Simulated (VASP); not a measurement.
# Zn (Im-3m) in VASP: further runs, part 2 of 2

VASP 6.6.1. Earlier steps stand in the parts before.

**5. Single point, LDA**

Contents of INCAR:

```
SYSTEM = Zn
PREC = Accurate
ENCUT = 280
EDIFF = 1E-7
ISMEAR = -1
SIGMA = 0.15
LREAL = .False.
LASPH = .True.
NELM = 100
ALGO = Normal
ISIF = 2
LWAVE = .False.
LCHARG = .False.
NBANDS = 12
ADDGRID = .False.
```

Contents of KPOINTS:

```
Automatic mesh
0
Gamma
  7 7 7
  0 0 0
```

Contents of POSCAR:

```
Zn
1.0
   -1.5690370000      1.5690370000      1.5690370000
    1.5690370000     -1.5690370000      1.5690370000
    1.5690370000      1.5690370000     -1.5690370000
Zn
1
Direct
    0.0000000000      0.0000000000      0.0000000000
```

Potentials or basis: VASP PAW LDA potentials, release 64 (Zn).

Command:

```bash
$ cat potpaw_LDA.64/Zn/POTCAR > POTCAR
$ mpirun -np 1 vasp_std > vasp.out
```

OUTCAR:

```text
SYSTEM = Zn
   PREC = Accurate
   ENCUT = 280
   EDIFF = 1E-7
   ISMEAR = -1
   LREAL = .False.
   LASPH = .True.
   NELM = 100
   ISIF = 2

 Found     20 irreducible k-points:

 Following reciprocal coordinates:
            Coordinates               Weight
  0.000000  0.000000  0.000000      1.000000
  0.142857  0.000000  0.000000     12.000000
  0.285714  0.000000  0.000000     12.000000
  0.428571  0.000000  0.000000     12.000000
  0.142857  0.142857  0.000000     24.000000
  0.285714  0.142857  0.000000     48.000000
   k-points           NKPTS =     20   k-points in BZ     NKDIM =     20   number of bands    NBANDS=     12
   number of dos      NEDOS =    301   number of ions     NIONS =      1
   total plane-waves  NPLWV =   4096
   dimension x,y,z NGX =    16 NGY =   16 NGZ =   16
   dimension x,y,z NGXF=    32 NGYF=   32 NGZF=   32
   ions per type =               1
   NGX,Y,Z   is equivalent  to a cutoff of   9.79,  9.79,  9.79 a.u.
   NGXF,Y,Z  is equivalent  to a cutoff of  19.58, 19.58, 19.58 a.u.
 SYSTEM =  Zn
   PREC   = accura    normal or accurate (medium, high low for compatibility)
   ISTART =      0    job   : 0-new  1-cont  2-samecut
   ICHARG =      2    charge: 1-file 2-atom 10-const
   ISPIN  =      1    spin polarized calculation?
   LNONCOLLINEAR =      F non collinear calculations
   LSORBIT =      F    spin-orbit coupling
   LASPH  =      T    aspherical Exc in radial PAW
   ENCUT  =  280.0 eV  20.58 Ry    4.54 a.u.   3.71  3.71  3.71*2*pi/ulx,y,z
   NELM   =    100;   NELMIN=  2; NELMDL= -5     # of ELM steps
   EDIFF  = 0.1E-06   stopping-criterion for ELM
   LREAL  =      F    real-space projection
   EDIFFG = 0.1E-05   stopping-criterion for IOM
   NSW    =      0    number of steps for IOM
   IBRION =     -1    ionic relax: 0-MD 1-quasi-New 2-CG
   NFREE  =      0    steps in history (QN), initial steepest desc. (CG)
   ISIF   =      2    stress and relaxation
   ISYM   =      2    0-nonsym 1-usesym 2-fastsym
   POTIM  = 0.5000    time-step for ionic-motion
   TEBEG  =    0.0;   TEEND  =   0.0 temperature during run
   PSTRESS=    0.0 pullay stress
   NELECT =      12.0000    total number of electrons
   NUPDOWN=      -1.0000    fix difference up-down
   EMIN   =  10.00;   EMAX   =-10.00  energy-range for DOS
   EFERMI =   0.00;   METHOD = LEGACY
   ISMEAR =    -1;   SIGMA  =   0.15  broadening in eV -4-tet -1-fermi 0-gaus
   EFERMI_NEDOS =   21; number of points for ismear=-14 and -15
   IALGO  =     38    algorithm
   IMIX   =      4    mixing-type and parameters
     AMIX     =   0.40;   BMIX     =  1.00
     AMIX_MAG =   1.60;   BMIX_MAG =  1.00
  volume/ion in A,a.u.               =      15.45       104.27
  Fermi-wavevector in a.u.,A,eV,Ry     =   1.504811  2.843681 30.809811  2.264457
  Thomas-Fermi vector in A             =   2.615742
   LORBIT       =      0    0 simple, 1 ext, 2 COOP (PROOUT), +10 PAW based schemes
   GGA     = CA    functional components
   LHFCALC =     F    Hartree Fock is set to
   AEXX    =    0.0000 exact exchange contribution
   IVDW    =     0    specifies the selected vdW correction
   LEPSILON=     F    determine dielectric tensor
   LRPA    =     F    only Hartree local field effects (RPA)
 non-spin polarized calculation
  energy-cutoff  :      280.00
  volume of cell :       15.45
 maximum number of plane-waves:       177
   NGX =  7   NGY =  7   NGZ =  7

 number of electron      11.9999917 magnetization

 Free energy of the ion-electron system (eV)
  ---------------------------------------------------
  ext. energy  EPLUGINS =         0.00000000
  ---------------------------------------------------
  free energy    TOTEN  =        -1.76966237 eV

  energy without entropy =       -1.74856763  energy(sigma->0) =       -1.75911500

 E-fermi :   2.7408     XC(G=0): -11.8185

 val. band max:        2.5413385357   @ k =  -0.4286  -0.4286   0.1429
 cond. band min:       3.0150591283   @ k =  -0.4286  -0.4286   0.1429
 fundamental gap:      0.4737205926
 Fermi energy:         2.7407719482

 k-point     1 :       0.0000    0.0000    0.0000
  band No.  band energies     occupation
      1      -7.4896      2.00000
      2      -4.9761      2.00000
      3      -4.9761      2.00000
      4      -4.9761      2.00000
      5      -4.4720      2.00000
      6      -4.4720      2.00000
      7      21.5691      0.00000
      8      21.5691      0.00000
      9      21.5691      0.00000
     10      23.6936      0.00000
     11      23.6936      0.00000
     12      23.6936      0.00000
[... 61 lines left out ...]
 k-point     6 :       0.2857    0.1429    0.0000
  band No.  band energies     occupation
      1      -5.4141      2.00000
      2      -5.1731      2.00000
      3      -4.6438      2.00000
      4      -4.5391      2.00000
      5      -4.3927      2.00000
      6      -2.3590      2.00000
      7       6.6964      0.00000
      8      10.9694      0.00000
      9      14.9902      0.00000
     10      20.6859      0.00000
     11      23.8593      0.00000
     12      25.3511      0.00000

 [... further k-points ...]

------------------------ aborting loop because EDIFF is reached ----------------------------------------

  FORCE on cell =-STRESS in cart. coord.  units (eV):
  Direction    XX          YY          ZZ          XY          YZ          ZX
  --------------------------------------------------------------------------------------
  -------------------------------------------------------------------------------------
  Total       -0.9640414     -0.9640414     -0.9640414     -0.0000000      0.0000000      0.0000000
  in kB      -99.9647122    -99.9647122    -99.9647122     -0.0000000      0.0000000      0.0000000
  external PRESSURE =     -99.9647122 kB  Pullay stress =       0.0000000 kB

 VOLUME and BASIS-vectors are now :
 -----------------------------------------------------------------------------
  energy-cutoff  :      280.00
  volume of cell :       15.45
      direct lattice vectors                 reciprocal lattice vectors
    -1.569037000  1.569037000  1.569037000     0.000000000  0.318666800  0.318666800
     1.569037000 -1.569037000  1.569037000     0.318666800  0.000000000  0.318666800
     1.569037000  1.569037000 -1.569037000     0.318666800  0.318666800  0.000000000

 POSITION                                       TOTAL-FORCE (eV/Angst)
 -----------------------------------------------------------------------------------
      0.00000      0.00000      0.00000         0.000000     -0.000000     -0.000000
 -----------------------------------------------------------------------------------
    total drift:                                0.000000      0.000000     -0.000000

  FREE ENERGIE OF THE ION-ELECTRON SYSTEM (eV)
  ---------------------------------------------------
  free  energy   TOTEN  =        -1.7696623749 eV

  energy  without entropy=       -1.7485676278  energy(sigma->0) =       -1.75911500
```

OSZICAR:

```text
N       E                     dE             d eps       ncg     rms          rms(c)
DAV:   1     0.296387967568E+02    0.29639E+02   -0.45630E+03   504   0.996E+02
DAV:   2    -0.120867215354E+01   -0.30847E+02   -0.28444E+02   492   0.154E+02
DAV:   3    -0.188277422262E+01   -0.67410E+00   -0.67349E+00   576   0.249E+01
DAV:   4    -0.188359798067E+01   -0.82376E-03   -0.82374E-03   528   0.831E-01
DAV:   5    -0.188359856366E+01   -0.58299E-06   -0.58284E-06   532   0.224E-02    0.268E+00
DAV:   6    -0.178166542328E+01    0.10193E+00   -0.47959E-01   512   0.130E+01    0.202E+00
DAV:   7    -0.177345167029E+01    0.82138E-02   -0.84314E-03   512   0.165E+00    0.101E+00
DAV:   8    -0.176966907969E+01    0.37826E-02   -0.14289E-03   580   0.440E-01    0.278E-02
DAV:   9    -0.176966211523E+01    0.69645E-05   -0.50219E-05   676   0.944E-02    0.169E-02
DAV:  10    -0.176966238339E+01   -0.26816E-06   -0.33480E-06   524   0.259E-02    0.765E-04
DAV:  11    -0.176966237486E+01    0.85320E-08   -0.19589E-08   336   0.218E-03
   1 F= -.17696624E+01 E0= -.17591150E+01  d E =-.210947E-01
```

stdout:

```text
POSCAR found type information on POSCAR Zn
 POSCAR found :  1 types and       1 ions
 scaLAPACK will be used
 LDA part: xc-table for (Slater(with rela. corr.)+CA(PZ))
 , standard interpolation
 POSCAR, INCAR and KPOINTS ok, starting setup
 FFT: planning ... GRIDC
 FFT: planning ... GRID_SOFT
 FFT: planning ... GRID
 WAVECAR not read
 entering main loop
```

Wall time 1.4 s (1 thread of Intel Xeon Platinum 8488C (Sapphire Rapids), shared host); peak memory 0.1 GiB.

The run converged, but some of its settings lie outside the range that counts as converged, so its numbers aren't taken as properties of the crystal.

What came out:

| Property | Result |
| --- | --- |
| Free energy | -1.7697 eV |
| Band gap on the k mesh | none (metal or under the smearing width) |

Caveat: the k mesh is coarse (spacing up to 0.40 Å⁻¹), so the values aren't converged; the cutoff is under 1.25 times the usual one of these potentials, so pressure, stress and relaxed cells hold a basis-set (Pulay) error.

**6. For comparison**

An earlier run on the cell as given: functional PBEsol; potentials or basis VASP PAW PBE potentials, release 64 (Zn); cutoff 520 eV; k mesh 12 × 12 × 12; occupations fermi-dirac, width 0.05 eV; no spin polarisation.

* Pressure: -4.9 GPa
* Band gap on the k mesh: none (metal or under the smearing width)
